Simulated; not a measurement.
Runs of the program on EuMg2Sb2. The structure is trigonal, space group P-3m1 (No. 164). Conventional cell: a = 4.695 Å, b = 4.695 Å, c = 7.724 Å, α = 90.00°, β = 90.00°, γ = 120.00°. Eu (site symmetry -3m) has 6 Sb at 3.34 Å as nearest neighbours. Sb (site symmetry 3m) is surrounded by 4 Mg at 2.86 to 2.92 Å. Around Mg (site symmetry 3m) lie 4 Sb at 2.86 to 2.92 Å.

| task | level | cell | cutoff (eV) | gap on the mesh (eV) | pressure (GPa) | moment (μB) | relaxed volume (Å³/atom) | largest force (eV/Å) |
| --- | --- | --- | --- | --- | --- | --- | --- | --- |
| single point | PBE | as given | 300 | none | 0.4 | 7.00 | - | 0.13 |
| relaxation of cell and atoms | r2SCAN+D4 | relaxed | 500 | - | 0.0 | 7.00 | (a) | - |
| relaxation of cell and atoms | RPBE+D4 | relaxed | 420 | none | 0.0 | 7.00 | 28.54 | - |
| relaxation of cell and atoms | exchange-only PBE | relaxed | 420 | - | 0.0 | 7.00 | (b) | 0.01 |

Alike in all rows: potentials or basis built-in PAW; spin collinear, ferromagnetic start; k mesh 7 × 7 × 4; smearing fermi-dirac 0.05 eV.

Question: Fill in the values left out.

Answer: (a) 29.17; (b) 34.88.

Caveats: spin-orbit coupling is left out, which moves the levels of the heavy elements; a cell with one magnetic atom can't hold antiferromagnetic order, which such compounds often take; without U or exact exchange the f levels are misplaced, which can close gaps and shift moments and volumes; the plane-wave basis is chosen anew once the cell has moved, so the energies of steps on either side of that aren't comparable (some runs); the PAW data sets come from PBE, with cores solved anew for the run's functional, which leaves a small shift of forces and pressure (some runs); the pressure holds a Pulay correction of +4.0 GPa for the finite cutoff (some runs); the cutoff lies under the one recommended for these potentials (some runs).

A k mesh can miss the band edges, and the runs leave out spin-orbit coupling on Eu, Sb.

A gap of «none» marks a metal or a gap under the smearing width.

Timing: 4 timed runs behind this (inputs of 5 atoms) took 18 s to 3.5 min of wall time each, on 2 threads of Arm Neoverse N1. For example: PBE single point, 18 s; RPBE+D4 cell relaxation, 2.1 min; r2SCAN+D4 cell relaxation, 3.5 min. Launch command: `dft run input.yaml --threads 2 --pin off --max-ram 5120MiB --backend cpu --events-out ev --progress --plain --runs-dir out`. The times give a sense of scale, and aren't a controlled comparison. The hosts were shared, and the program was a development build.
